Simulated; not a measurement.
A plane-wave DFT run (scalar-relativistic PAW potentials unless the input names others): input and command.

```yaml
crystal:
  lattice:
    - [3.928, 0.0, 0.0]
    - [-1.964, 3.4017477861, 0.0]
    - [0.0, 0.0, 5.12]
  atoms:
    - { symbol: Ni, position: [0.0, 0.0, 0.0] }
    - { symbol: Ni, position: [0.0, 0.0, 0.5] }
    - { symbol: Sb, position: [0.3333333333, 0.6666666667, 0.25] }
    - { symbol: Sb, position: [0.6666666667, 0.3333333333, 0.75] }
basis:
  ecutwfc: 420
kpoints:
  mp_grid: { grid: [12, 12, 8] }
hamiltonian:
  xc: pbe
scf:
  occupations: { method: gaussian, width: 0.1 }
  mixing_beta: 400
  max_iter: 75
output:
  forces: true
  eigenvalues: true
  stress: true
```

```bash
dft run input.yaml --threads 1 --pin off --max-ram 2560MiB --backend cpu --events-out ev --progress --plain --runs-dir out
```

**Question.** What will the program do with this input?

**Answer.** The program refuses it, because of a keyword of another program (scf.mixing_beta: not typed → 400). Without that key it is accepted.

Abridged log:
```
Error: YAML parse error: error: line 19 column 3: unknown field `mixing_beta`, expected one of max_iter, algorithm, n_extra_bands, self_checks, convergence, lower_state_search, omitted_lower_state_checks, lower_solution_reach, mixing, occupations, eigensolver, initial_density, exx
  --> <input>:19:3
   |
17 | scf:
18 |   occupations: { method: gaussian, width: 0.1 }
19 |   mixing_beta: 400
   |   ^ unknown field `mixing_beta`, expected one of max_iter, algorithm, n_extra_bands, self_checks, convergence, lower_state_search, omitted_lower_state_checks, lower_solution_reach, mixing, occupations, eigensolver, initial_density, exx
20 |   max_iter: 75
21 | output:
   |
```